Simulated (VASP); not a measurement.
Input of a VASP 6.6.1 run:

INCAR

```
SYSTEM = Cu3Pt
ALGO = Normal
EDIFF = 1E-6
EDIFFG = -0.01
ENCUT = 600
IBRION = 2
ISIF = 3
ISMEAR = -1
KPAR = 2
LASPH = .True.
LCHARG = .False.
LREAL = .False.
LWAVE = .False.
NELM = 100
NSW = 40
PREC = Accurate
SIGMA = 0.05
```

Contents of KPOINTS:

```
k-points
0
Gamma
  6 6 6
  0 0 0
```

The input POSCAR:

```
Cu3Pt
1.0
    3.7100000000      0.0000000000      0.0000000000
    0.0000000000      3.7100000000      0.0000000000
    0.0000000000      0.0000000000      3.7100000000
Pt Cu
1 3
Direct
    0.0000000000      0.0000000000      0.0000000000
    0.5000000000      0.5000000000      0.0000000000
    0.5000000000      0.0000000000      0.5000000000
    0.0000000000      0.5000000000      0.5000000000
```

Potentials or basis: VASP PAW LDA potentials, release 64 (Pt, Cu).

The run is started by

```bash
$ cat potpaw_LDA.64/Pt/POTCAR potpaw_LDA.64/Cu/POTCAR > POTCAR
$ mpirun -np 2 vasp_std > vasp.out
```

**Question.** Estimate the band gap on the k mesh.

**Answer.** None (metal or under the smearing width).

**Question.** What does it give for the relaxed cell?

**Answer.** a = 3.632 Å, b = 3.632 Å, c = 3.632 Å, α = 90.00°, β = 90.00°, γ = 90.00°.

Step by step:
```tsv
step	energy change (eV)	largest force (eV/Å)	pressure (GPa)	volume (Å³)
1	0.0000	0.0000	-11.67	51.06
2	0.0707	0.0000	19.53	44.50
3	-0.1221	0.0000	-0.31	47.97
4	-0.1221	0.0000	0.14	47.91
5	-0.1221	0.0000	-0.29	47.97
6	-0.1221	0.0000	0.10	47.93
```

Spin-orbit coupling is left out, which matters for the levels of Pt. Zero-point motion and thermal expansion aren't in these numbers.

Time and hardware: the LDA cell relaxation behind this (4 atoms in its input) took 64 s of wall time on 2 MPI ranks of Intel Xeon Platinum 8488C (Sapphire Rapids). The host was shared with other jobs, which can slow a run.
